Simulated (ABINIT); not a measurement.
# C (P-1) in ABINIT: single point with LDA

Aim: the single point of C with LDA.

All numbers are computed with ABINIT 10.8.3 (patched build); they aren't measurements. Logs are shortened: lines on timing, memory, paths and dates and some standing lists are left out, and cuts for length are marked. The log counts tension as positive stress, the text compression.

### Step 1. The crystal as given

The typed cell holds 2 atoms: a = 2.522 Å, b = 2.522 Å, c = 2.522 Å, α = 60.00°, β = 60.00°, γ = 60.00°.

This isn't the form of C at room conditions, which is graphite.

### Step 2. Single point, LDA

Contents of run.abi:

```
# Pseudopotentials
pp_dirpath "./"
pseudos "C.upf"

# Structure
acell 2.5221084671 2.5221084671 2.5221084671 Angstrom
rprim
     0.0000000000     0.7071067812     0.7071067812
     0.7071067812     0.0000000000     0.7071067812
     0.7071067812     0.7071067812     0.0000000000
ntypat 1
znucl 6
natom 2
typat 1 1
xcart
     2.8816161786     3.2324456124     2.9686373770
     5.5437277481     5.1928983142     5.4567065496
chkprim 0
chksymtnons 0
tolsym 1.0e-6

# Plane-wave basis
ecut 41.0

# k points
kptopt 1
ngkpt 10 10 10
nshiftk 1
shiftk 0.0 0.0 0.0

# Exchange and correlation
ixc 7

# Bands and occupations
nband 8
occopt 3
tsmear 0.05 eV

# SCF cycle
nstep 100
tolvrs 1.0e-10

# Output
iomode 3
prtwf 0
prtden 0
prteig 0
prtebands 0
enunit 1
```

Potentials or basis: PseudoDojo NC SR LDA v0.4 stringent.

The run is started by

```
$ abinit run.abi > log 2>&1
```

run.abo:

```text
.Version 10.8.3 of ABINIT
 Symmetries : space group P-1 (#  2); Bravais aP (primitive triclinic)
================================================================================
 Values of the parameters that define the memory need of the present run
     intxc =       0    ionmov =       0      iscf =       7    lmnmax =       4
     lnmax =       4     mgfft =      30  mpssoang =       2    mqgrid =    3001
     natom =       2  nloc_mem =       1    nspden =       1   nspinor =       1
    nsppol =       1      nsym =       2    n1xccc =    2501    ntypat =       1
    occopt =       3   xclevel =       1
       mpw =         969          nfft =       27000          nkpt =         504
================================================================================
================================================================================

--------------------------------------------------------------------------------
------------- Echo of variables that govern the present computation ------------
--------------------------------------------------------------------------------
 -outvars: echo values of preprocessed input variables --------
            acell      4.7660942627E+00  4.7660942627E+00  4.7660942627E+00 Bohr
              amu      1.20110000E+01
          chkprim           0
      chksymtnons           0
             ecut      4.10000000E+01 Hartree
           enunit           1
                       outvar_i_n : Printing only first  50 k-points.
              ixc           7
                       outvar_i_n : Printing only first  50 k-points.
         kptrlatt       10    0    0      0   10    0      0    0   10
          kptrlen      4.76609426E+01
            natom           2
            nband           8
            ngfft          30      30      30
             nkpt         504
            nstep         100
             nsym           2
           ntypat           1
                       prtocc : prtvol=0, do not print more k-points.
           occopt           3
           prtden           0
        prtebands           0
           prteig           0
            prtwf           0
            rprim      0.0000000000E+00  7.0710678120E-01  7.0710678120E-01
                       7.0710678120E-01  0.0000000000E+00  7.0710678120E-01
                       7.0710678120E-01  7.0710678120E-01  0.0000000000E+00
          spgroup           2
           tolsym      1.00000000E-06
           tolvrs      1.00000000E-10
           tsmear      1.83746611E-03 Hartree
            typat      1  1
                       outvars : Printing only first  50 k-points.
           xangst      1.5248856113E+00  1.7105365524E+00  1.5709352463E+00
                       2.9336143858E+00  2.7479634445E+00  2.8875647507E+00
            xcart      2.8816161786E+00  3.2324456124E+00  2.9686373770E+00
                       5.5437277481E+00  5.1928983142E+00  5.4567065496E+00
             xred      4.9248238966E-01  3.8838294974E-01  4.6666112969E-01
                       7.5751760947E-01  8.6161704942E-01  7.8333886947E-01
            znucl        6.00000

================================================================================

 chkinp: Checking input parameters for consistency.

================================================================================
== DATASET  1 ==================================================================

--- !DatasetInfo
iteration_state: {dtset: 1, }
dimensions: {natom: 2, nkpt: 504, mband: 8, nsppol: 1, nspinor: 1, nspden: 1, mpw: 969, }
cutoff_energies: {ecut:  41.0, pawecutdg:  -1.0, }
electrons: {nelect:   8.00000000E+00, charge:   0.00000000E+00, occopt:   3.00000000E+00, tsmear:   1.83746611E-03, }
meta: {optdriver: 0, ionmov: 0, optcell: 0, iscf: 7, paral_kgb: 0, }
...

 Exchange-correlation functional for the present dataset will be:
  LDA: Perdew-Wang 92 LSD fit to Ceperley-Alder data - ixc=7
  J.P.Perdew and Y.Wang, PRB 45, 13244 (1992)

 Real(R)+Recip(G) space primitive vectors, cartesian coordinates (Bohr,Bohr^-1):
 R(1)=  0.0000000  3.3701376  3.3701376  G(1)= -0.1483619  0.1483619  0.1483619
 R(2)=  3.3701376  0.0000000  3.3701376  G(2)=  0.1483619 -0.1483619  0.1483619
 R(3)=  3.3701376  3.3701376  0.0000000  G(3)=  0.1483619  0.1483619 -0.1483619
 Unit cell volume ucvol=  7.6554881E+01 bohr^3
 Angles (23,13,12)=  6.00000000E+01  6.00000000E+01  6.00000000E+01 degrees

 getcut: wavevector=  0.0000  0.0000  0.0000  ngfft=  30  30  30
         ecut(hartree)=     41.000   => boxcut(ratio)=   2.18617

--- Pseudopotential description ------------------------------------------------
- pspini: atom type   1  psp file is ./C.upf
12 -1012 1 -1 1234                            pspcod,pspxc,lmax,lloc,mmax
     nproj     2     2

   6.96164805E+01                                ecore*ucvol(ha*bohr**3)
--------------------------------------------------------------------------------

================================================================================

--- !BeginCycle
iteration_state: {dtset: 1, }
solver: {iscf: 7, nstep: 100, nline: 4, wfoptalg: 0, }
tolerances: {tolvrs: 1.00E-10, }
...

     iter   Etot(hartree)      deltaE(h)  residm     vres2
 ETOT  1  -11.887842504996    -1.189E+01 1.740E-01 1.640E+02
 ETOT  2  -11.920662449419    -3.282E-02 2.033E-02 4.331E+00
 ETOT  3  -11.921378955370    -7.165E-04 5.183E-03 2.045E-02
 ETOT  4  -11.921381674495    -2.719E-06 2.203E-03 1.341E-04
 ETOT  5  -11.921381686518    -1.202E-08 6.854E-04 3.342E-07
 ETOT  6  -11.921381686540    -2.248E-11 5.887E-04 1.239E-09
 ETOT  7  -11.921381686540    -2.149E-13 7.979E-04 3.221E-11

 At SCF step    7       vres2   =  3.22E-11 < tolvrs=  1.00E-10 =>converged.

 Cartesian components of stress tensor (hartree/bohr^3)
  sigma(1 1)= -1.68009416E-03  sigma(3 2)= -7.58744101E-04
  sigma(2 2)= -4.22856727E-03  sigma(3 1)= -2.41203182E-03
  sigma(3 3)= -1.86751396E-03  sigma(2 1)= -9.02591662E-04

--- !ResultsGS
iteration_state: {dtset: 1, }
comment   : Summary of ground state results
lattice_vectors:
- [  0.0000000,   3.3701376,   3.3701376, ]
- [  3.3701376,   0.0000000,   3.3701376, ]
- [  3.3701376,   3.3701376,   0.0000000, ]
lattice_lengths: [   4.76609,    4.76609,    4.76609, ]
lattice_angles: [ 60.000,  60.000,  60.000, ] # degrees, (23, 13, 12)
lattice_volume:   7.6554881E+01
convergence: {deltae: -2.149E-13, res2:  3.221E-11, residm:  7.979E-04, diffor: null, }
etotal    :  -1.19213817E+01
entropy   :   0.00000000E+00
fermie    :   3.92017068E-01
cartesian_stress_tensor: # hartree/bohr^3
- [ -1.68009416E-03,  -9.02591662E-04,  -2.41203182E-03, ]
- [ -9.02591662E-04,  -4.22856727E-03,  -7.58744101E-04, ]
- [ -2.41203182E-03,  -7.58744101E-04,  -1.86751396E-03, ]
pressure_GPa:   7.6261E+01
xred      :
- [  4.9248E-01,   3.8838E-01,   4.6666E-01,  C]
- [  7.5752E-01,   8.6162E-01,   7.8334E-01,  C]
cartesian_forces: # hartree/bohr
- [  1.49568467E-01,  -2.30227176E-01,   1.31771386E-01, ]
- [ -1.49568467E-01,   2.30227176E-01,  -1.31771386E-01, ]
force_length_stats: {min:   3.04530749E-01, max:   3.04530749E-01, mean:   3.04530749E-01, }
...

 Integrated electronic density in atomic spheres:
 ------------------------------------------------
 Atom  Sphere_radius  Integrated_density
    1        2.00000          4.86822072
    2        2.00000          4.86383878
================================================================================

 ----iterations are completed or convergence reached----

 Mean square residual over all n,k,spin=   64.742E-08; max=  79.791E-05
 reduced coordinates (array xred) for    2 atoms
       0.492482389656      0.388382949735      0.466661129688
       0.757517609469      0.861617049419      0.783338869467
 rms dE/dt=  6.0083E-01; max dE/dt=  9.4815E-01; dE/dt below (all hartree)
    1       0.331809557656     -0.948154008133      0.271830946145
    2      -0.331809557656      0.948154008133     -0.271830946145

 cartesian coordinates (angstrom) at end:
    1      1.52488561125001     1.71053655240502     1.57093524627752
    2      2.93361438575493     2.74796344454700     2.88756475067450

 cartesian forces (hartree/bohr) at end:
    1      0.14956846683842    -0.23022717594458     0.13177138579568
    2     -0.14956846683842     0.23022717594458    -0.13177138579568
 frms,max,avg= 1.7582091E-01 2.3022718E-01   0.000E+00  0.000E+00  0.000E+00 h/b

 cartesian forces (eV/Angstrom) at end:
    1      7.69111979931178   -11.83875738433480     6.77595709642964
    2     -7.69111979931178    11.83875738433480    -6.77595709642964
 frms,max,avg= 9.0410747E+00 1.1838757E+01   0.000E+00  0.000E+00  0.000E+00 e/A
 length scales=  4.766094262652  4.766094262652  4.766094262652 bohr
              =  2.522108467100  2.522108467100  2.522108467100 angstroms
 Fermi (or HOMO) energy (eV) =  10.66733   Average Vxc (eV)= -13.72445
 Eigenvalues (   eV  ) for nkpt= 504  k points:
 kpt#   1, nband=  8, wtk=  0.00100, kpt=  0.0000  0.0000  0.0000 (reduced coord)
 -11.53646    4.04461   10.21586   11.26888   13.54890   18.26459   20.25493   25.42466
 prteigrs : prtvol=0 or 1, do not print more k-points.

--- !EnergyTerms
iteration_state     : {dtset: 1, }
comment             : Components of total free energy in Hartree
kinetic             :  8.80971504945073E+00
hartree             :  1.06234001496481E+00
xc                  : -4.36896831926039E+00
Ewald energy        : -1.24846434076371E+01
psp_core            :  9.09366977171344E-01
local_psp           : -5.18502125192007E+00
non_local_psp       : -6.64109848359437E-01
internal            : -1.19213207855901E+01
'-kT*entropy'       : -6.09009501515789E-05
total_energy        : -1.19213816865402E+01
total_energy_eV     : -3.24397321658211E+02
band_energy         :  2.67881564521897E-01
...

 Cartesian components of stress tensor (hartree/bohr^3)
  sigma(1 1)= -1.68009416E-03  sigma(3 2)= -7.58744101E-04
  sigma(2 2)= -4.22856727E-03  sigma(3 1)= -2.41203182E-03
  sigma(3 3)= -1.86751396E-03  sigma(2 1)= -9.02591662E-04

-Cartesian components of stress tensor (GPa)         [Pressure=  7.6261E+01 GPa]
- sigma(1 1)= -4.94300767E+01  sigma(3 2)= -2.23230221E+01
- sigma(2 2)= -1.24408744E+02  sigma(3 1)= -7.09644261E+01
- sigma(3 3)= -5.49441578E+01  sigma(2 1)= -2.65551635E+01

== END DATASET(S) ==============================================================
================================================================================

 -outvars: echo values of variables after computation  --------
            acell      4.7660942627E+00  4.7660942627E+00  4.7660942627E+00 Bohr
           etotal     -1.1921381687E+01
            fcart      1.4956846684E-01 -2.3022717594E-01  1.3177138580E-01
                      -1.4956846684E-01  2.3022717594E-01 -1.3177138580E-01
            rprim      0.0000000000E+00  7.0710678120E-01  7.0710678120E-01
                       7.0710678120E-01  0.0000000000E+00  7.0710678120E-01
                       7.0710678120E-01  7.0710678120E-01  0.0000000000E+00
           strten     -1.6800941582E-03 -4.2285672690E-03 -1.8675139641E-03
                      -7.5874410056E-04 -2.4120318174E-03 -9.0259166240E-04
           xangst      1.5248856113E+00  1.7105365524E+00  1.5709352463E+00
                       2.9336143858E+00  2.7479634445E+00  2.8875647507E+00
             xred      4.9248238966E-01  3.8838294974E-01  4.6666112969E-01
                       7.5751760947E-01  8.6161704942E-01  7.8333886947E-01
 Calculation completed.
```

Wall time 1.7 min (1 thread of Intel Xeon Platinum 8259CL at 2.50GHz (Skylake/Cascade Lake), shared host); peak memory 0.12 GiB.

What came out:

* Free energy: -324.3973 eV
* Pressure: 76.3 GPa
* Largest force: 15.660 eV/Å
* Band gap on the k mesh: none (metal or under the smearing width)
* All electrons inside the program's atomic spheres: C 4.87, 4.86 (radii [1.0584] Å)

Forces in eV/Å, atoms in the order of the input:
```
C     7.691 -11.839   6.776
C    -7.691  11.839  -6.776
```

Stress tensor (GPa, compression positive):
```
 49.43  26.56  70.96
 26.56 124.41  22.32
 70.96  22.32  54.94
```

Caveat: the pressure on the cell as given is tens of GPa; forces of over 1 eV/Å show positions far from the minimum, so gaps and moduli don't describe the material at rest.
